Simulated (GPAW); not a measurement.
Crystal: Mo3Ir.

```xyz
8
Lattice="5.0028 0.0000 0.0000 0.0000 5.0028 0.0000 0.0000 0.0000 5.0028" Properties=species:S:1:pos:R:3 pbc="T T T"
Ir    0.0000    0.0000    0.0000
Ir    2.5014    2.5014    2.5014
Mo    0.0000    2.5014    3.7521
Mo    0.0000    2.5014    1.2507
Mo    3.7521    0.0000    2.5014
Mo    1.2507    0.0000    2.5014
Mo    2.5014    3.7521    0.0000
Mo    2.5014    1.2507    0.0000
```

The cell comes from a database or a generator and needn't be the stable form of this composition.

- Program: GPAW 26.7.0
- Task: relaxation of cell and atoms
- Functional: PBEsol
- Potentials or basis: PAW data sets generated in the run's folder for this functional
- Cutoff: 600 eV
- Basis: pw
- k mesh: 4 × 4 × 4
- Occupations: fermi-dirac, width 0.05 eV
- Spin: no spin polarisation

At the start: pressure -9.8 GPa; volume 15.65 Å³/atom.

**Question.** Where does the relaxation end?

**Answer.** Over 4 steps the energy falls by 17.1 meV/atom and the volume is 15.10 Å³/atom (-3.5 %); space group Pm-3n (No. 223, to 0.05 Å).

Step by step:
| step | energy change (eV) | largest force (eV/Å) | pressure (GPa) | volume (Å³) |
| --- | --- | --- | --- | --- |
| 1 | 0.0000 | 0.0000 | -9.81 | 125.21 |
| 2 | -0.0363 | 0.0000 | -8.49 | 124.57 |
| 3 | -0.1366 | 0.0000 | 0.40 | 120.67 |
| 4 | -0.1368 | 0.0000 | -0.01 | 120.83 |

Final structure:
```xyz
8
Lattice="4.9438 0.0000 0.0000 0.0000 4.9438 0.0000 0.0000 0.0000 4.9438" Properties=species:S:1:pos:R:3 pbc="T T T"
Ir    0.0000    0.0000    0.0000
Ir    2.4719    2.4719    2.4719
Mo    0.0000    2.4719    3.7079
Mo    0.0000    2.4719    1.2360
Mo    3.7079    0.0000    2.4719
Mo    1.2360    0.0000    2.4719
Mo    2.4719    3.7079    0.0000
Mo    2.4719    1.2360    0.0000
```

Caveat: the real-space grid changes only in steps as the cell moves.

Cost: the PBEsol cell relaxation behind this (8 atoms in its input) took 7.6 min (wall time) on one thread of Arm Neoverse V1. The host was shared with other jobs.
